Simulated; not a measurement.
**Cu3Ge: convergence with scf exx energy threshold**

Crystal: Cu3Ge.

```
Ge Cu
1.0
     2.72837    0.00000    0.00000
    -1.36419    2.36284    0.00000
     0.00000    0.00000    8.26948
Ge Cu
1 3
Direct
  0.00000 0.00000 0.00000
  0.66667 0.33333 0.25769
  0.66667 0.33333 0.74231
  0.00000 0.00000 0.50000
```

The cell comes from a database or a generator and needn't be the stable form of this composition.

| Quantity | Value |
| --- | --- |
| Program | unnamed code |
| Task | convergence study |
| Functional | PBE0 |
| Potentials or basis | built-in PAW |
| Cutoff | 420 eV (not typed: the program's choice for these potentials) |
| k mesh | 6 × 6 × 2 |
| Occupations | gaussian, width 0.1 eV |
| Spin | no spin polarisation |

These are the settings of the first run; the series varies scf exx energy threshold, with any setting tied to it.

Hardware: 2 threads of Arm Neoverse V1 (shared host).

```tsv
scf exx energy threshold	energy less the tightest run, at zero smearing (meV/atom)	SCF cycles	CPU time (s)	peak memory (GiB)
0.01	0.00	41	85	1.1
0.001	0.00	41	84	1.1
0.0001	0.00	41	84	1.1
1e-05	0.00	42	84	1.1
1e-06	0.00	43	90	1.1
1e-07	0.00	43	90	1.1
```

Against the tightest run, the energy stays within 1 meV/atom from 0.01 on. The tightest run that finished is the yardstick and may itself not be fully converged.

Caveat, for the tightest run too: the k mesh is coarse (spacing up to 0.44 Å⁻¹), so the values aren't converged, least of all with exact exchange.
